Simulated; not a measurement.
BaH2: pressure against volume

BaH2, P6_3/mmc, a = 4.437 Å, c = 6.030 Å. The structure is a Materials Project entry; whether it is the stable form wasn't checked. The program: PBE, PAW, 420 eV, Γ-centred 6×6×6 mesh on 6 atoms, Gaussian smearing 0.02 eV; no spin polarisation. Shape and atoms are relaxed at each volume; pressure is positive in compression.

| V (Å³/atom) | P (GPa) |
| --- | --- |
| 15.079 | ? |
| 15.593 | 3.37 |
| 16.107 | 2.04 |
| 16.621 | 0.93 |
| 17.135 | -0.02 |
| 17.649 | -0.87 |
| 18.163 | -1.58 |
| 18.849 | -2.29 |

Take V0 = 17.135 Å³/atom, count pressures from its P0 = -0.02 GPa, fit the third-order Birch–Murnaghan form to the other rows, and predict the missing pressure.

With the Eulerian strain f = ½[(V0/V)^(2/3) − 1] and y = (P − P0)/[3f(1 + 2f)^(5/2)], the form is the line y = B0 + 1.5 B0 (B0′ − 4) f. Rows (f, y): 0.03244, 29.8; 0.02105, 29.4; 0.01026, 29.3; -0.00976, 30.5; -0.01905, 30.1; -0.03079, 28.8. Means f = 0.0006917, y = 29.650; Σ(Δf)² = 0.003004, ΣΔfΔy = 0.005315; the slope is their ratio. y = 29.65 + 1.769 f GPa, so B0 = 29.6 GPa and B0′ = 4 + 2 × (1.769)/(3 × 29.65) = 4.04. At V = 15.079, f = 0.04447, y = 29.73 and P = 4.89 GPa. The run gave 4.91 GPa, so the fit is 0.02 GPa too low, within the rms miss on the fitted rows (0.03 GPa).

Wall time of the runs with 6 atoms in the input, where recorded: PBE fixed-volume relaxation (7 runs), 4.5 to 6.8 s each; PBE cell relaxation, 6.4 s. They ran on 2 threads of Arm Neoverse V2. This isn't a like-for-like benchmark. The hosts were shared with other jobs. The program was a development build.
